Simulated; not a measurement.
# O on a Te site in Te2Mo

Theory: DFT PBE+D3(BJ), scalar-relativistic, plane waves, PAW. Settings: 420 eV cutoff, 3×3×2 k-mesh, shifted by half a step, Gaussian smearing of 0.01 eV, collinear spin in charge +1, -1 alone.

Host crystal, relaxed:

```xyz
6
Lattice="3.4970 0.0000 0.0000 -1.7485 3.0285 0.0000 0.0000 0.0000 13.7022" Properties=species:S:1:pos:R:3 pbc="T T T"
Te    0.0000    2.0190    1.6083
Te    1.7485    1.0095    8.4599
Te    1.7485    1.0095   12.0939
Te    0.0000    2.0190    5.2422
Mo    0.0000    2.0190   10.2769
Mo    1.7485    1.0095    3.4252
```

Supercell of 24 atoms, rows in host cell vectors: 2 0 0; -2 -2 0; 0 0 -1. Atoms relax at the host's cell from a start displaced at random by 0.05 Å near the defect, so other minima may exist. The cell is small, so energies carry finite-size errors of tenths of an eV. The host's Kohn–Sham gap is 0.60 eV. Atoms are taken from and returned to the elements' standard states. Charged cells are corrected for image charges with the computed static dielectric tensor (mean 19.4) and aligned with the host's potential at far atoms (alignment terms reach 0.65 eV; the program doubts the alignment in some charges, where it is up to 0.65 eV). No band-filling term is added, and the Fermi level counts from the host's valence band top.

Spin-orbit coupling is left out, which matters for the bands and energies of heavy elements. Starting moments were lost in some runs.

Defect: O on a Te site set at (0.333, 0.667, 0.117) of the host cell. In charges +1, 0, -1 some atom moved by up to 0.8 Å, so the relaxed defect can differ in kind from the start. Before relaxation its nearest neighbours are 3 Mo at 2.72 Å.

```tsv
charge	E_f at the valence band top (eV)	over the neutral state (eV)	moment (μB)	largest move (Å)	atoms near the site
+1	-1.16	0.05	0.78	0.81	3 Mo at 2.06 Å, 1 Te at 3.00 Å
0	-1.21	0.00	0.00	0.80	3 Mo at 2.08 Å, 1 Te at 3.01 Å
-1	-0.49	0.72	0.10	0.77	3 Mo at 2.07 Å, 1 Te at 3.06 Å
```

Among the charges computed the stable one is 0 at the valence band top and stays so across the gap. In charge +1, -1 the extra carrier would gain by moving to a band edge of the host, so it isn't bound in the gap. In charge +1, -1 the cell has partly filled bands: a level of the defect may be part filled, the carrier may sit in the host's bands, or levels may cross between the k points, so transitions that involve it are doubtful. Without the alignment that the program doubts, the level (0/-1) would lie at 0.18 eV, inside the gap, so these runs don't decide whether the defect changes charge there. Fractional moments come from partly filled bands of the small cell.

Wall-clock times with 24 atoms in the input, where recorded: PBE+D3(BJ) single point, 3.8 s on 4 threads of Intel Xeon 6975P-C (Granite Rapids); PBE+D3(BJ) relaxation (3 runs), 7.5 to 16 min each on 4 threads of Arm Neoverse V2. Launch command: `dft run input.yaml --threads 4 --pin off --max-ram 10240MiB --backend cpu --events-out ev --progress --plain --runs-dir out`. Each time covers all that its run computed. The machines were shared, and the program was a development build.
